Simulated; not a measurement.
Theory: DFT PBE, scalar-relativistic, plane waves, PAW. All cells share a 420 eV cutoff and Γ-centred k meshes spaced at most 0.3 Å⁻¹ (0.19 for metals, 2π included).

Temperature and zero-point effects are left out. Larger cells and other orderings weren't all tried, so the list isn't exhaustive. The k mesh leaves about 4 meV/atom of noise in metals. No run is spin-polarised.

5 distinct structures were compared, and 3 of them are shown here.

Task: Order these relaxed structures of RbBH4 by energy, lowest first, with the energy over the lowest of them.
A.

Space group I4_1/amd:1 (No. 141). a = 4.845 Å, b = 4.845 Å, c = 14.461 Å, α = 90.00°, β = 90.00°, γ = 90.00°
```tsv
atom	site	symmetry	x	y	z
Rb	4a	-4m2	0.0000	0.0000	0.0000
B	4b	-4m2	0.5000	0.5000	0.0000
H	16h	.m.	0.7065	0.5000	0.0498
```

B.

Space group F-43m (No. 216). a = 7.034 Å, b = 7.034 Å, c = 7.034 Å, α = 90.00°, β = 90.00°, γ = 90.00°
| atom | site | symmetry | x | y | z |
| --- | --- | --- | --- | --- | --- |
| Rb | 4a | -43m | 0.0000 | 0.0000 | 0.0000 |
| B | 4b | -43m | 0.5000 | 0.0000 | 0.0000 |
| H | 16e | .3m | 0.1010 | 0.3990 | 0.8990 |

C.

Space group I4_1/amd:1 (No. 141). a = 7.621 Å, b = 7.621 Å, c = 6.562 Å, α = 90.00°, β = 90.00°, γ = 90.00°
| atom | site | symmetry | x | y | z |
| --- | --- | --- | --- | --- | --- |
| Rb | 4a | -4m2 | 0.0000 | 0.5000 | 0.2500 |
| B | 4b | -4m2 | 0.5000 | 0.0000 | 0.2500 |
| H | 16h | .m. | 0.5000 | 0.3668 | 0.8932 |

Result: B (0 meV/atom), A (29 meV/atom), C (81 meV/atom).

Wall times, where recorded: PBE relaxation (2 atoms), 9.1 s on one thread; PBE cell relaxation (8 runs, 4 to 12 atoms), 6.3 s to 3 min each on 1 to 2 threads. They ran on various Arm Neoverse and Intel Xeon processors (where recorded). The times give a sense of scale, and aren't a controlled comparison. Some hosts were shared, and the program was a development build.
